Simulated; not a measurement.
## Nb on a Hf site in HfO2, calculated

Level of theory: PBEsol, collinear spin where a state has unpaired electrons to hold, scalar-relativistic; plane waves to 420 eV (PAW set soft_2), k-mesh 2×2×2 shifted by half a step.

The relaxed host crystal (Kohn–Sham gap 3.97 eV over the whole zone):

```
CELL_PARAMETERS angstrom
5.09568 0.00000 -0.00192
0.00000 5.17706 0.00000
-0.87839 0.00000 5.19689
ATOMIC_POSITIONS crystal
Hf 0.27715 0.45705 0.70818
Hf 0.72285 0.95705 0.79182
Hf 0.72285 0.54295 0.29182
Hf 0.27715 0.04295 0.20818
O 0.44713 0.74182 0.97999
O 0.55287 0.24182 0.52001
O 0.55287 0.25818 0.02001
O 0.44713 0.75818 0.47999
O 0.07123 0.33734 0.34088
O 0.92877 0.83734 0.15912
O 0.92877 0.66266 0.65912
O 0.07123 0.16266 0.84088
```

Supercell of 24 atoms, rows of the matrix [[-1,0,-1],[1,1,0],[1,-1,0]] times the cell vectors; Nb on a Hf site at (0.277, 0.457, 0.708) in fractions of the cell above. Atoms are relaxed at the host's cell; charged cells sit in a uniform background. The cell loses 1 of its 8 Hf, so this is a heavily doped crystal.

The defect was relaxed in the charges +1, 0. Distances from the Nb atom (Å), by shell of the perfect crystal:

| shell | perfect crystal | state A | state B |
| --- | --- | --- | --- |
| 2 O | 2.04 | 2.02 (2.00 to 2.03) | 1.94 (1.92 to 1.96) |
| 3 O | 2.14 (2.13 to 2.16) | 2.12 (2.06 to 2.15) | 2.07 |
| 2 O | 2.23 | 2.22 (2.21 to 2.24) | 2.21 (2.18 to 2.25) |

| state | moment of the cell (μB) | moment on Nb (μB) | gap of the cell on the mesh (eV) | carriers |
| --- | --- | --- | --- | --- |
| A | 1.00 | 0.40 | 0.17 | none in the bands |
| B | 0.00 | 0.00 | 3.15 | none in the bands |

On this mesh the host's own supercell has a gap of 4.31 eV.

Which state has which charge?

A has charge 0; B has charge +1.

Formation energy of the neutral defect: 3.41 eV, taking atoms from and to the elements' standard states (no corrections for gases), so it belongs to those chemical potentials alone.

Relaxed cell at charge +1:

```
HfO2 Nb_Hf charge 1
1.0
    -4.2173    0.0000   -5.1950
     5.0957    5.1771   -0.0019
     5.0957   -5.1771   -0.0019
Nb Hf O
1 7 16
Direct
  0.2880 0.0047 0.5549
  0.2923 0.5133 0.0557
  0.2128 0.4411 0.4878
  0.2059 0.9447 0.9869
  0.7085 0.4876 0.9443
  0.7109 0.9881 0.4469
  0.7907 0.0551 0.0121
  0.7882 0.5519 0.5127
  0.0313 0.0999 0.3702
  0.0214 0.6065 0.8633
  0.4690 0.1310 0.8802
  0.4814 0.6386 0.3974
  0.9770 0.3913 0.1382
  0.9841 0.8952 0.6358
  0.5181 0.3567 0.6028
  0.5224 0.8723 0.1122
  0.6469 0.0310 0.6926
  0.6568 0.5291 0.1965
  0.8429 0.8049 0.9674
  0.8482 0.3048 0.4687
  0.3470 0.4764 0.8042
  0.3394 0.9742 0.3134
  0.1637 0.7063 0.5300
  0.1530 0.1954 0.0258
```

Caveats: semilocal functionals make gaps too small, which shifts levels too; small supercell, so energies and levels can be off by tenths of an eV; only one start was made, so other minima are possible.

Timing: 6 of the runs behind this needed 2.9 s to 3.4 min of wall time each (median 38 s), on 8 threads of Arm Neoverse V1. For example: PBEsol single point (24 atoms), 2.9 s; PBEsol cell relaxation (12 atoms), 39 s; PBEsol relaxation (2 runs, 24 atoms), 37 to 79 s each; PBEsol phonon run, 3.4 min. Launch command: `dft run input.yaml --threads 8 --pin off --max-ram 16384MiB --backend cpu --events-out ev --progress --plain --runs-dir out`. The times give a sense of scale, and aren't a controlled comparison. The machines were shared with other jobs. The program was a development build.
